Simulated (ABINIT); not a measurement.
Runs of ABINIT 10.8.3 (patched build) on TaC. The structure is cubic, space group Fm-3m (No. 225). The conventional cell has a = 4.446 Å, b = 4.446 Å, c = 4.446 Å, α = 90.00°, β = 90.00°, γ = 90.00°. Ta (site symmetry m-3m) is surrounded by 6 C at 2.22 Å. C (site symmetry m-3m) is surrounded by 6 Ta at 2.22 Å. 

| task | level | spin | cutoff (eV) | fine-grid cutoff | gap on the mesh (eV) | pressure (GPa) |
| --- | --- | --- | --- | --- | --- | --- |
| band structure | PBE | SOC, no magnetisation | 517 | 1034.03 eV | none | 6.9 |
| single point | WC | off | 626 | 1224.51 eV | none | (b) |
| single point | PW91 | off | 626 | 1224.51 eV | none | 6.5 |
| single point | AM05 | off | 626 | 1224.51 eV | none | -3.3 |
| single point | LDA | off | 626 | 1224.51 eV | none | -7.4 |
| single point | PBEsol | off | 626 | 1224.51 eV | none | -1.5 |
| single point | RPBE | off | 626 | 1224.51 eV | none | (a) |
| single point | PBE | off | 626 | 1224.51 eV | none | (c) |

Alike in all rows: potentials or basis JTH PAW PBE v2.0; cell as given; k mesh 10 × 10 × 10; smearing fermi-dirac 0.05 eV.

Problem. Estimate the missing entries.

Solution. (a) 10.6; (b) -0.2; (c) 6.4.

Caveats: the PAW data sets were made with another functional, which shifts forces and pressure a little (some runs).

A k mesh can miss the band edges, and rows without SOC leave out spin-orbit coupling on Ta.

A gap of «none» marks a metal or a gap under the smearing width.

Timing: 8 timed runs behind this (inputs of 2 atoms) needed 22 s to 2 min of wall time each (median 24 s), on one thread of Arm Neoverse V1 or Arm Neoverse V2. Of these: LDA single point, 22 s; PBE single point, 22 s; WC single point, 24 s; AM05 single point, 24 s; PW91 single point, 29 s; PBE band structure with spin-orbit coupling, 2 min. Launch command: `abinit run.abi > log 2>&1`. This isn't a like-for-like benchmark. The hosts were shared, so the times are rough.
